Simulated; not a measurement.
Crystal: AlP.

```
CELL_PARAMETERS angstrom
0.00000 2.72550 2.72550
2.72550 0.00000 2.72550
2.72550 2.72550 0.00000
ATOMIC_POSITIONS crystal
P 0.75000 0.75000 0.75000
Al 0.00000 0.00000 0.00000
```

Base run:

* Program: an electronic-structure code
* Functional: HSE06
* Potentials or basis: all-electron PAW datasets made for the crystal
* Cutoff: 290 eV (chosen from the basis error)
* k mesh: 6 × 6 × 6
* Occupations: fermi-dirac, width 0.05 eV
* Spin: no spin polarisation

Its results: band gap on the k mesh 2.26 eV, indirect (least direct gap 4.29 eV); pressure 1.3 GPa.

**Question.** The run is repeated on the same cell with these changes: functional from HSE06 to PBEsol; cutoff from 290 eV (chosen from the basis error) to 180 eV (chosen from the basis error). What comes out?

**Answer.** Band gap on the k mesh 1.43 eV, indirect (least direct gap 3.23 eV); pressure 0.9 GPa.

HSE06 gives the wider gap, since exact exchange removes part of the self-interaction.

A k mesh can miss the band edges.

The runs don't all hold the same shells in valence.

Wall times with 2 atoms in the input: PBEsol single point, 1.5 s on 2 threads of AMD EPYC 7R13 (Zen 3); HSE06 single point, 98 s on one thread of Arm Neoverse V2. This isn't a like-for-like benchmark. The hosts were shared, so the times are rough. The program was a development build.
